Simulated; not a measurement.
Ba$_{2}$N: frozen-core PAW against all-electron methods

```
CELL_PARAMETERS angstrom
2.02281 1.16787 7.67497
-2.02281 1.16787 7.67497
0.00000 -2.33574 7.67497
ATOMIC_POSITIONS crystal
Ba 0.73193 0.73193 0.73193
Ba 0.26807 0.26807 0.26807
N 0.00000 0.00000 0.00000
```

Atom numbers follow the list: Ba1, Ba2, N3.

Structure from Materials Project entry mp-1892 (possibly hypothetical), not relaxed further.

Spin–orbit coupling is left out, though it moves levels of the heavy atoms by tenths of an eV or more.

Methods: DFT, r2SCAN, PAW with the program's default frozen-core files, scalar-relativistic; DFT, r2SCAN, all-electron LAPW, scalar-relativistic.

For PAW: a Γ-centred 10×10×10 k mesh, Fermi–Dirac smearing of 0.08 eV, cutoff 500 eV, no spin polarisation; the PAW files were made with PBE, and the program remakes their frozen cores for this functional. LAPW targets a basis error of 0.5 meV/atom. The runs share mesh, smearing and spin set-up. Plane-wave (PAW) pressures include the program's estimate of the Pulay term.

Stress and pressure are positive in compression.

Levels count from the Fermi level.

PAW results:

```
                       quantity     PAW
                 pressure (GPa)   -0.80
         force on Ba1, z (eV/Å)  -0.182
highest filled level at H0 (eV)  -1.674
  lowest empty level at H0 (eV)   1.018
highest filled level at S0 (eV)  -1.669
  lowest empty level at S0 (eV)   0.952
 highest filled level at Γ (eV)  -1.599
   lowest empty level at Γ (eV)   1.752
```

Question: What does all-electron LAPW give for the same quantities?

Answer: 
```csv
quantity,LAPW
pressure (GPa),-0.79
"force on Ba1, z (eV/Å)",-0.181
highest filled level at H0 (eV),-1.675
lowest empty level at H0 (eV),1.018
highest filled level at S0 (eV),-1.670
lowest empty level at S0 (eV),0.952
highest filled level at Γ (eV),-1.597
lowest empty level at Γ (eV),1.752
```

Of two timed runs behind this (inputs of 3 atoms), the shorter took 50 s of wall time and the longer 94 s, on one thread of Intel Xeon Platinum 8488C (Sapphire Rapids). Launch command: `dft run input.yaml --threads 1 --pin off --max-ram 4096MiB --backend cpu --events-out ev --progress --plain --runs-dir out`. The hosts were shared with other jobs. The program was a development build.
